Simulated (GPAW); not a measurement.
Crystal: CaO.

```
CELL_PARAMETERS angstrom
0.00000 2.40356 2.40356
2.40356 0.00000 2.40356
2.40356 2.40356 0.00000
ATOMIC_POSITIONS crystal
Ca 0.00000 0.00000 0.00000
O 0.50000 0.50000 0.50000
```

The cell is a database's computed one.

```yaml
Program: GPAW 26.7.0
Task: relaxation of cell and atoms
Functional: PBEsol
Dispersion: D3(BJ)
Potentials_or_basis: PAW data sets generated in the run's folder for this functional
Cutoff: 800 eV
Basis: pw
k_mesh: 10 × 10 × 10
Occupations: fermi-dirac, width 0.05 eV
Spin: no spin polarisation
```

At the start: pressure -5.2 GPa; volume 13.89 Å³/atom.

Task: How do energy, volume and symmetry change on relaxing?

Result: Over 4 steps the energy falls by 10.4 meV/atom and the volume is 13.25 Å³/atom (-4.6 %); space group Fm-3m (No. 225, to 0.05 Å).

Step by step:
```tsv
step	energy change (eV)	largest force (eV/Å)	pressure (GPa)	volume (Å³)
1	0.0000	0.0000	-5.22	27.77
2	-0.0077	0.0000	-4.23	27.50
3	-0.0207	0.0000	0.27	26.44
4	-0.0208	0.0000	-0.01	26.50
```

Final structure:
```
CELL_PARAMETERS angstrom
0.00000 2.36635 2.36635
2.36635 0.00000 2.36635
2.36635 2.36635 0.00000
ATOMIC_POSITIONS crystal
Ca 0.00000 0.00000 0.00000
O 0.50000 0.50000 0.50000
```

Caveat: the real-space grid changes only in steps as the cell moves.

Timing: the PBEsol+D3(BJ) cell relaxation behind this (2 atoms in its input) needed 64 s on one thread of Arm Neoverse V2. The host was shared, so the time is rough.
